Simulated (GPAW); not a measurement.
## MnN: single point with PBE+U

The system is MnN.

```
Mn N
1.0
     0.00000    2.11547    2.11547
     2.11547    0.00000    2.11547
     2.11547    2.11547    0.00000
Mn N
1 1
Direct
  0.00000 0.00000 0.00000
  0.75000 0.75000 0.75000
```

Measurements of this composition are mostly on another form, of space group No. 139.

```json
{"Program": "GPAW 26.7.0", "Task": "single point", "Functional": "PBE", "Potentials or basis": "GPAW PAW data sets (gpaw-data 1.2.1)", "Cutoff": "800 eV", "Basis": "pw", "k mesh": "8 × 8 × 8", "Occupations": "fermi-dirac, width 0.05 eV", "Spin": "collinear spin, ferromagnetic start", "Starting moments": "[4.0, 0.0] μB", "Hubbard terms": "Mn d U = 5 eV", "Maxiter": "150"}
```

| Item | Value |
| --- | --- |
| Pressure | 76.0 GPa |
| Band gap on the k mesh | none (metal or under the smearing width) |
| Net moment | 3.67 μB per cell |
| Site moments | Mn +3.73; N -0.11 μB |

Levels at points of the mesh, in eV from the Fermi level:
Spin up:
```csv
k point,band 7,band 8,band 9,band 10,band 11,band 12,band 13,band 14,band 15,band 16
"(0.00, 0.00, 0.00)",-8.08,-8.08,-5.47,-5.47,2.74,2.74,2.74,2.77,15.18,15.18
"(0.50, 0.50, 0.00)",-5.80,-5.80,-5.04,-4.91,-2.30,-1.76,-1.76,6.48,11.06,15.06
"(0.50, 0.50, 0.50)",-7.68,-7.67,-4.91,-4.91,-3.32,0.99,0.99,7.62,9.48,14.36
```
Spin down:
```tsv
k point	band 6	band 7	band 8	band 9	band 10	band 11
(0.00, 0.00, 0.00)	-4.98	-4.98	-4.98	3.24	3.24	3.30
(0.50, 0.50, 0.00)	-7.20	-4.04	-4.04	-0.50	3.80	3.81
(0.50, 0.50, 0.50)	-7.17	-4.52	-4.52	2.60	3.50	3.50
```

It took 20 s on 1 thread of Arm Neoverse V2, with other jobs on the host, peak memory 0.17 GiB.

Caveat: the pressure on the cell as given is tens of GPa; a cell with one magnetic atom can't hold antiferromagnetic order, which such compounds often take. The state reached can hang on the start; a lower one may exist.
